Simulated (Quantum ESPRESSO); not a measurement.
# TiClO (Pmmn) in Quantum ESPRESSO: equation of state

How stiff is TiClO in PBEsol, and what volume does it want? The cell is scaled to several volumes.

All numbers are computed with Quantum ESPRESSO 7.5; they aren't measurements. Logs are shortened: lines on timing, memory, paths and dates and some standing lists are left out, and cuts for length are marked.

## 1. Starting point

Symmetry: Pmmn, No. 59, orthorhombic system. Conventional cell: a = 3.380 Å, b = 3.790 Å, c = 8.030 Å, α = 90.00°, β = 90.00°, γ = 90.00°. Ti (site symmetry mm2) has 2 O at 1.95 Å as nearest neighbours. Cl (site symmetry mm2) is surrounded by 2 Ti at 2.32 Å. Around O (site symmetry mm2) lie 2 Ti at 1.95 Å.

## 2. Single point, PBEsol, 16.12 Å³/atom

The input, pw.in:

```
&CONTROL
  calculation = 'scf'
  prefix = 'pwscf'
  outdir = './tmp'
  pseudo_dir = './pseudo'
  tprnfor = .true.
  tstress = .true.
  disk_io = 'nowf'
/
&SYSTEM
  ibrav = 0
  nat = 6
  ntyp = 3
  ecutwfc = 45
  ecutrho = 360
  nbnd = 34
  occupations = 'smearing'
  smearing = 'fd'
  degauss = 0.00367493
/
&ELECTRONS
  conv_thr = 1.2d-09
  electron_maxstep = 120
  mixing_beta = 0.5
/
ATOMIC_SPECIES
Ti    47.8670 ti_pbesol_v1.4.uspp.F.UPF
Cl    35.4500 cl_pbesol_v1.4.uspp.F.UPF
O     15.9990 o_pbesol_v1.2.uspp.F.UPF
CELL_PARAMETERS angstrom
   3.3110010475    0.0000000000    0.0000000000
   0.0000000000    3.7126313520    0.0000000000
   0.0000000000    0.0000000000    7.8660764530
ATOMIC_POSITIONS crystal
Ti     0.5000000000    0.0000000000    0.8780000000
Ti     0.0000000000    0.5000000000    0.1220000000
Cl     0.0000000000    0.0000000000    0.6800000000
Cl     0.5000000000    0.5000000000    0.3200000000
O      0.0000000000    0.0000000000    0.0650000000
O      0.5000000000    0.5000000000    0.9350000000
K_POINTS automatic
8 7 4 0 0 0
```

Potentials or basis: GBRV 1.5 PBEsol.

Started as:

```bash
OMP_NUM_THREADS=1 mpirun -n 2 pw.x -nk 2 -in pw.in > pw.out
```

pw.out:

```text
This program is part of the open-source Quantum ESPRESSO suite
     for quantum simulation of materials; please cite
         "P. Giannozzi et al., J. Phys.:Condens. Matter 21 395502 (2009);
         "P. Giannozzi et al., J. Phys.:Condens. Matter 29 465901 (2017);
         "P. Giannozzi et al., J. Chem. Phys. 152 154105 (2020);
     in publications or presentations arising from this work. More details at

     Message from routine setup:
     using ibrav=0 with symmetry is DISCOURAGED, use correct ibrav instead

     K-points division:     npool     =       2
     Subspace diagonalization in iterative solution of the eigenvalue problem:
     a serial algorithm will be used

     G-vector sticks info
     --------------------
     sticks:   dense  smooth     PW     G-vecs:    dense   smooth      PW
     Sum        1259     623    191                75279    26605    4425

     Using Slab Decomposition

     bravais-lattice index     =            0
     lattice parameter (alat)  =       6.2569  a.u.
     unit-cell volume          =     652.5231 (a.u.)^3
     number of atoms/cell      =            6
     number of atomic types    =            3
     number of electrons       =        50.00
     number of Kohn-Sham states=           34
     kinetic-energy cutoff     =      45.0000  Ry
     charge density cutoff     =     360.0000  Ry
     scf convergence threshold =      1.2E-09
     mixing beta               =       0.5000
     number of iterations used =            8  plain     mixing
     Exchange-correlation= SLA  PW   PSX  PSC
                           (   1   4  10   8   0   0   0)

     celldm(1)=   6.256885  celldm(2)=   0.000000  celldm(3)=   0.000000
     celldm(4)=   0.000000  celldm(5)=   0.000000  celldm(6)=   0.000000

     crystal axes: (cart. coord. in units of alat)
               a(1) = (   1.000000   0.000000   0.000000 )
               a(2) = (   0.000000   1.121302   0.000000 )
               a(3) = (   0.000000   0.000000   2.375740 )

     reciprocal axes: (cart. coord. in units 2 pi/alat)
               b(1) = (  1.000000  0.000000  0.000000 )
               b(2) = (  0.000000  0.891821  0.000000 )
               b(3) = (  0.000000  0.000000  0.420922 )

     PseudoPot. # 1 for Ti read from file:
     ti_pbesol_v1.4.uspp.F.UPF
     Pseudo is Ultrasoft + core correction, Zval = 12.0
     Generated by new atomic code, or converted to UPF format
     Using radial grid of  851 points,  6 beta functions with:
                l(1) =   0
                l(2) =   0
                l(3) =   1
                l(4) =   1
                l(5) =   2
                l(6) =   2
     Q(r) pseudized with  6 coefficients,  rinner =    1.000   1.000   1.000
                                                       1.000   1.000

     PseudoPot. # 2 for Cl read from file:
     cl_pbesol_v1.4.uspp.F.UPF
     Pseudo is Ultrasoft + core correction, Zval =  7.0
     Generated by new atomic code, or converted to UPF format
     Using radial grid of  909 points,  6 beta functions with:
                l(1) =   0
                l(2) =   0
                l(3) =   1
                l(4) =   1
                l(5) =   2
                l(6) =   2
     Q(r) pseudized with  8 coefficients,  rinner =    1.300   1.300   1.300
                                                       1.300   1.300

     PseudoPot. # 3 for O  read from file:
     o_pbesol_v1.2.uspp.F.UPF
     Pseudo is Ultrasoft + core correction, Zval =  6.0
     Generated by new atomic code, or converted to UPF format
     Using radial grid of  737 points,  5 beta functions with:
                l(1) =   0
                l(2) =   0
                l(3) =   1
                l(4) =   1
                l(5) =   2
     Q(r) pseudized with  8 coefficients,  rinner =    0.900   0.900   0.900
                                                       0.900   0.900

     atomic species   valence    mass     pseudopotential
     Ti               12.00    47.86700     Ti( 1.00)
     Cl                7.00    35.45000     Cl( 1.00)
     O                 6.00    15.99900     O ( 1.00)

      8 Sym. Ops., with inversion, found ( 4 have fractional translation)

   Cartesian axes

     site n.     atom                  positions (alat units)
         1        Ti     tau(   1) = (   0.5000000   0.0000000   2.0858994  )
         2        Ti     tau(   2) = (   0.0000000   0.5606509   0.2898402  )
         3        Cl     tau(   3) = (   0.0000000   0.0000000   1.6155030  )
         4        Cl     tau(   4) = (   0.5000000   0.5606509   0.7602367  )
         5        O      tau(   5) = (   0.0000000   0.0000000   0.1544231  )
         6        O      tau(   6) = (   0.5000000   0.5606509   2.2213166  )

     number of k points=    60  Fermi-Dirac smearing, width (Ry)=  0.0037
                       cart. coord. in units 2pi/alat
        k(    1) = (   0.0000000   0.0000000   0.0000000), wk =   0.0089286
        k(    2) = (   0.0000000   0.0000000   0.1052304), wk =   0.0178571
        k(    3) = (   0.0000000   0.0000000  -0.2104608), wk =   0.0089286
        k(    4) = (   0.0000000   0.1274029   0.0000000), wk =   0.0178571
        k(    5) = (   0.0000000   0.1274029   0.1052304), wk =   0.0357143
        k(    6) = (   0.0000000   0.1274029  -0.2104608), wk =   0.0178571
[... 52 lines left out ...]
        k(   59) = (  -0.5000000   0.3822088   0.1052304), wk =   0.0357143
        k(   60) = (  -0.5000000   0.3822088  -0.2104608), wk =   0.0178571

     Dense  grid:    75279 G-vectors     FFT dimensions: (  40,  48,  90)

     Smooth grid:    26605 G-vectors     FFT dimensions: (  30,  30,  64)

     Check: negative core charge=   -0.000008

     Initial potential from superposition of free atoms

     starting charge      47.9999, renormalised to      50.0000

     negative rho (up, down):  3.285E-02 0.000E+00
     Starting wfcs are   36 randomized atomic wfcs

     Self-consistent Calculation

     iteration #  1     ecut=    45.00 Ry     beta= 0.50
     Davidson diagonalization with overlap
     ethr =  1.00E-02,  avg # of iterations =  2.0

     negative rho (up, down):  3.078E-02 0.000E+00

     total energy              =    -369.22007609 Ry
     estimated scf accuracy    <       1.30087487 Ry

     iteration #  2     ecut=    45.00 Ry     beta= 0.50
     Davidson diagonalization with overlap
     ethr =  2.60E-03,  avg # of iterations =  4.2
[... 87 lines left out ...]
     iteration # 12     ecut=    45.00 Ry     beta= 0.50
     Davidson diagonalization with overlap
     ethr =  5.76E-12,  avg # of iterations =  2.2

     negative rho (up, down):  3.014E-02 0.000E+00

     End of self-consistent calculation

          k = 0.0000 0.0000 0.0000 (  3337 PWs)   bands (ev):

   -49.1347 -49.0930 -25.7807 -25.6552 -25.5603 -25.4541 -25.3873 -25.3665
   -11.8102 -10.9790  -8.3881  -8.2820   1.7878   1.7945   1.8993   2.4555
     3.3011   3.4477   3.9444   4.1658   4.3187   4.5480   4.6615   5.0245
     8.4098   8.6219   8.8989   9.5718  10.4735  10.6451  11.2876  11.3573
    11.4795  11.4899

          k = 0.0000 0.0000 0.1052 (  3314 PWs)   bands (ev):
[... 385 lines left out ...]
   -49.1034 -49.1034 -25.7072 -25.7072 -25.6114 -25.6114 -25.3949 -25.3949
   -11.2628 -11.2628  -8.0167  -8.0167   1.6154   1.6154   2.0097   2.0097
     2.9294   2.9294   3.4642   3.4642   4.2580   4.2580   4.6025   4.6025
     9.1467   9.1467   9.8020   9.8020   9.8889   9.8889  11.3206  11.3206
    11.9060  11.9060

          k =-0.5000 0.0000-0.2105 (  3332 PWs)   bands (ev):

   -49.1034 -49.1034 -25.7072 -25.7072 -25.6114 -25.6114 -25.3949 -25.3949
   -11.2628 -11.2628  -8.0166  -8.0166   1.5790   1.5790   2.0532   2.0532
     2.9290   2.9290   3.4917   3.4917   4.2161   4.2161   4.6033   4.6033
     9.1534   9.1534   9.8061   9.8061   9.8798   9.8798  11.2676  11.2676
    12.0000  12.0000

          k =-0.5000 0.1274 0.0000 (  3336 PWs)   bands (ev):

   -49.1028 -49.1028 -25.7479 -25.7479 -25.5876 -25.5876 -25.3995 -25.3995
   -11.1364 -11.1364  -7.9921  -7.9921   1.6125   1.6125   1.9663   1.9663
     2.4626   2.4626   3.5125   3.5125   4.2685   4.2685   4.6480   4.6480
     9.1650   9.1650   9.6460   9.6460   9.8564   9.8564  11.4392  11.4392
    12.0145  12.0145

          k =-0.5000 0.1274 0.1052 (  3340 PWs)   bands (ev):

   -49.1028 -49.1028 -25.7479 -25.7479 -25.5876 -25.5876 -25.3995 -25.3995
   -11.1365 -11.1365  -7.9920  -7.9920   1.5789   1.5789   2.0139   2.0139
     2.4603   2.4603   3.5062   3.5062   4.2462   4.2462   4.6627   4.6627
     9.1805   9.1805   9.6231   9.6231   9.8585   9.8585  11.3695  11.3695
    12.1234  12.1234

          k =-0.5000 0.1274-0.2105 (  3348 PWs)   bands (ev):

   -49.1028 -49.1028 -25.7479 -25.7479 -25.5876 -25.5876 -25.3995 -25.3995
   -11.1365 -11.1365  -7.9920  -7.9920   1.5513   1.5513   2.0560   2.0560
     2.4581   2.4581   3.4994   3.4994   4.2252   4.2252   4.6761   4.6761
     9.1979   9.1979   9.5983   9.5983   9.8605   9.8605  11.3153  11.3153
    12.2182  12.2182

          k =-0.5000 0.2548 0.0000 (  3320 PWs)   bands (ev):

   -49.1015 -49.1015 -25.8183 -25.8183 -25.5520 -25.5520 -25.4124 -25.4124
   -10.8427 -10.8427  -7.9356  -7.9356   1.1819   1.1819   2.0363   2.0363
     2.2612   2.2612   3.5295   3.5295   3.8150   3.8150   4.5042   4.5042
     9.2157   9.2157   9.8112   9.8112   9.9142   9.9142  11.4793  11.4793
    12.2434  12.2434

          k =-0.5000 0.2548 0.1052 (  3318 PWs)   bands (ev):

   -49.1015 -49.1015 -25.8183 -25.8183 -25.5520 -25.5520 -25.4124 -25.4124
   -10.8427 -10.8427  -7.9355  -7.9355   1.1867   1.1867   2.0405   2.0405
     2.2559   2.2559   3.5100   3.5100   3.7928   3.7928   4.5489   4.5489
     9.2165   9.2165   9.7958   9.7958   9.9084   9.9084  11.4213  11.4213
    12.3290  12.3290

          k =-0.5000 0.2548-0.2105 (  3324 PWs)   bands (ev):

   -49.1015 -49.1015 -25.8183 -25.8183 -25.5520 -25.5520 -25.4124 -25.4124
   -10.8427 -10.8427  -7.9355  -7.9355   1.1915   1.1915   2.0439   2.0439
     2.2514   2.2514   3.4909   3.4909   3.7732   3.7732   4.5907   4.5907
     9.2178   9.2178   9.7784   9.7784   9.9041   9.9041  11.3729  11.3729
    12.4036  12.4036

          k =-0.5000 0.3822 0.0000 (  3308 PWs)   bands (ev):

   -49.1004 -49.1004 -25.8677 -25.8677 -25.5254 -25.5254 -25.4270 -25.4270
   -10.5957 -10.5957  -7.8890  -7.8890   0.7365   0.7365   2.1735   2.1735
     2.5013   2.5013   3.1335   3.1335   3.5773   3.5773   4.1817   4.1817
     9.3333   9.3333   9.8655   9.8655  10.3028  10.3028  11.5145  11.5145
    12.3497  12.3497

          k =-0.5000 0.3822 0.1052 (  3306 PWs)   bands (ev):

   -49.1004 -49.1004 -25.8677 -25.8677 -25.5254 -25.5254 -25.4270 -25.4270
   -10.5958 -10.5958  -7.8889  -7.8889   0.7465   0.7465   2.1886   2.1886
     2.4603   2.4603   3.1210   3.1210   3.5554   3.5554   4.2422   4.2422
     9.3210   9.3210   9.8655   9.8655  10.2801  10.2801  11.5000  11.5000
    12.3613  12.3613

          k =-0.5000 0.3822-0.2105 (  3300 PWs)   bands (ev):

   -49.1004 -49.1004 -25.8677 -25.8677 -25.5254 -25.5254 -25.4270 -25.4270
   -10.5958 -10.5958  -7.8889  -7.8889   0.7567   0.7567   2.2103   2.2103
     2.4106   2.4106   3.1158   3.1158   3.5320   3.5320   4.2990   4.2990
     9.3091   9.3091   9.8656   9.8656  10.2571  10.2571  11.4866  11.4866
    12.3709  12.3709

     the Fermi energy is     9.0570 ev

!    total energy              =    -369.86265044 Ry
     estimated scf accuracy    <          4.9E-11 Ry
     smearing contrib. (-TS)   =      -0.00349372 Ry
     internal energy E=F+TS    =    -369.85915672 Ry

     The total energy is F=E-TS. E is the sum of the following terms:
     one-electron contribution =    -298.81814674 Ry
     hartree contribution      =     168.08459323 Ry
     xc contribution           =     -69.17396761 Ry
     ewald contribution        =    -169.95163560 Ry

     convergence has been achieved in  12 iterations

     negative rho (up, down):  3.014E-02 0.000E+00

     Forces acting on atoms (cartesian axes, Ry/au):

     atom    1 type  1   force =     0.00000000    0.00000000    0.07124625
     atom    2 type  1   force =     0.00000000    0.00000000   -0.07124625
     atom    3 type  2   force =     0.00000000    0.00000000   -0.07114332
     atom    4 type  2   force =     0.00000000    0.00000000    0.07114332
     atom    5 type  3   force =     0.00000000    0.00000000   -0.01006786
     atom    6 type  3   force =     0.00000000    0.00000000    0.01006786

     Total force =     0.143100     Total SCF correction =     0.000017

     Computing stress (Cartesian axis) and pressure

     negative rho (up, down):  3.014E-02 0.000E+00
          total   stress  (Ry/bohr**3)                   (kbar)     P=       57.33
   0.00010439   0.00000000   0.00000000           15.36        0.00        0.00
   0.00000000   0.00043133   0.00000000            0.00       63.45        0.00
   0.00000000   0.00000000   0.00063351            0.00        0.00       93.19

=------------------------------------------------------------------------------=
   JOB DONE.
=------------------------------------------------------------------------------=
```

It took 67 s on 2 MPI ranks of Arm Neoverse V2, shared host; peak memory 0.5 GiB.

What came out:

```
Free energy            : -5032.2377 eV
Pressure               : 5.7 GPa
Largest force          : 1.832 eV/Å
Band gap on the k mesh : none (metal or under the smearing width)
```

Caveat: the cell's inner coordinates are idealised or old, which leaves forces on the atoms; semilocal functionals often make such compounds metallic where correlation or magnetic order opens a gap, which also shifts bond lengths.

## 3. Single point, PBEsol, 16.46 Å³/atom

pw.in: that of step 2 with these lines changed.

```diff
@@ -30,5 +30,5 @@
 CELL_PARAMETERS angstrom
-   3.3110010475    0.0000000000    0.0000000000
-   0.0000000000    3.7126313520    0.0000000000
-   0.0000000000    0.0000000000    7.8660764530
+   3.3343187245    0.0000000000    0.0000000000
+   0.0000000000    3.7387775047    0.0000000000
+   0.0000000000    0.0000000000    7.9214731827
 ATOMIC_POSITIONS crystal
```

Potentials or basis: GBRV 1.5 PBEsol.

Started as:

```bash
OMP_NUM_THREADS=1 mpirun -n 2 pw.x -nk 2 -in pw.in > pw.out
```

It took 65 s on 2 MPI ranks of Arm Neoverse V2, shared host; peak memory 0.52 GiB.

Results (log left out):

| Quantity | Value |
| --- | --- |
| Free energy | -5032.2940 eV |
| Pressure | 3.0 GPa |
| Largest force | 1.829 eV/Å |
| Band gap on the k mesh | none (metal or under the smearing width) |

Caveat: the cell's inner coordinates are idealised or old, which leaves forces on the atoms; this functional lacks dispersion, which binds the layers, so the pressure and a relaxed spacing across them are unreliable; semilocal functionals often make such compounds metallic where correlation or magnetic order opens a gap, which also shifts bond lengths.

## 4. Single point, PBEsol, 16.80 Å³/atom

pw.in: that of step 3 with these lines changed.

```diff
@@ -30,5 +30,5 @@
 CELL_PARAMETERS angstrom
-   3.3343187245    0.0000000000    0.0000000000
-   0.0000000000    3.7387775047    0.0000000000
-   0.0000000000    0.0000000000    7.9214731827
+   3.3573147527    0.0000000000    0.0000000000
+   0.0000000000    3.7645629920    0.0000000000
+   0.0000000000    0.0000000000    7.9761057587
 ATOMIC_POSITIONS crystal
```

Started as:

```bash
OMP_NUM_THREADS=1 mpirun -n 2 pw.x -nk 2 -in pw.in > pw.out
```

Wall time 72 s (2 MPI ranks of Arm Neoverse V2, shared host); peak memory 0.52 GiB.

Results (log left out):

```yaml
Free_energy: -5032.3164 eV
Pressure: 0.5 GPa
Largest_force: 1.824 eV/Å
Band_gap_on_the_k_mesh: none (metal or under the smearing width)
```

Caveat: the cell's inner coordinates are idealised or old, which leaves forces on the atoms; this functional lacks dispersion, which binds the layers, so the pressure and a relaxed spacing across them are unreliable; semilocal functionals often make such compounds metallic where correlation or magnetic order opens a gap, which also shifts bond lengths.

## 5. Single point, PBEsol, 17.14 Å³/atom

pw.in: that of step 4 with these lines changed.

```diff
@@ -30,5 +30,5 @@
 CELL_PARAMETERS angstrom
-   3.3573147527    0.0000000000    0.0000000000
-   0.0000000000    3.7645629920    0.0000000000
-   0.0000000000    0.0000000000    7.9761057587
+   3.3800000000    0.0000000000    0.0000000000
+   0.0000000000    3.7900000000    0.0000000000
+   0.0000000000    0.0000000000    8.0300000000
 ATOMIC_POSITIONS crystal
```

Started as:

```bash
OMP_NUM_THREADS=1 mpirun -n 2 pw.x -nk 2 -in pw.in > pw.out
```

Wall time 65 s (2 MPI ranks of Arm Neoverse V2, shared host); peak memory 0.54 GiB.

The run converged. Its results:

- Free energy: -5032.3084 eV
- Pressure: -1.8 GPa
- Largest force: 1.817 eV/Å
- Band gap on the k mesh: none (metal or under the smearing width)

Caveat: the cell's inner coordinates are idealised or old, which leaves forces on the atoms; this functional lacks dispersion, which binds the layers, so the pressure and a relaxed spacing across them are unreliable; semilocal functionals often make such compounds metallic where correlation or magnetic order opens a gap, which also shifts bond lengths.

(Continued in part 2 of 2.)
